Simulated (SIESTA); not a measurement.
# TaC under changes of volume

One of the cells (11.205 Å³/atom); the others are scaled copies at fixed shape and fractional positions:

```xyz
2
Lattice="0.0000 2.2377 2.2377 2.2377 0.0000 2.2377 2.2377 2.2377 0.0000" Properties=species:S:1:pos:R:3 pbc="T T T"
Ta    0.0000    0.0000    0.0000
C     2.2377    2.2377    2.2377
```

```yaml
Program: SIESTA 5.4.2
Functional: PBE
Potentials_or_basis: PseudoDojo 0.4 standard (PBE files)
Basis: DZP (energy shift 0.002 Ry)
Grid_cutoff: 800 Ry
Energy_shift: 0.002 Ry
k_mesh: 10 × 10 × 10
Occupations: fermi-dirac, width 0.05 eV
Spin: no spin polarisation
```

```tsv
volume (Å³/atom)	energy over the lowest point (meV/atom)	pressure (GPa)
10.326	100.19	35.3
10.546	?	?
10.766	28.15	17.7
11.205	0.08	3.2
11.425	0.00	-2.9
11.645	7.95	-8.6
```

Task: What does the run at 10.546 Å³/atom give?

Result: Energy over the lowest point 58.13 meV/atom; pressure 26.2 GPa.

Worked out: A Birch-Murnaghan fit of order 3 (a polynomial in V^(-2/3)) to the other rows has its minimum at 11.32 Å³/atom with B0 = V·E''(V) = 319 GPa and B' = 4.1. It gives 58.10 meV/atom at 10.546 Å³/atom, against the run's 58.13, and -dE/dV = 26.1 GPa, against 26.2.

Energies are extrapolated to zero smearing.

Caveats: semicore shells carry a single zeta, which can move pressures by several GPa and volumes by a few percent; the basis of atomic orbitals isn't converged, which shifts pressures, moduli and gaps.

Cost: 6 timed runs behind this (PBE single point; inputs of 2 atoms) needed 81 s to 1.7 min of wall time each (median 94 s), on one thread of Arm Neoverse V1. Launch command of the longest: `siesta TaC.fdf > TaC.out 2>&1`. The hosts were shared, so the times are rough.
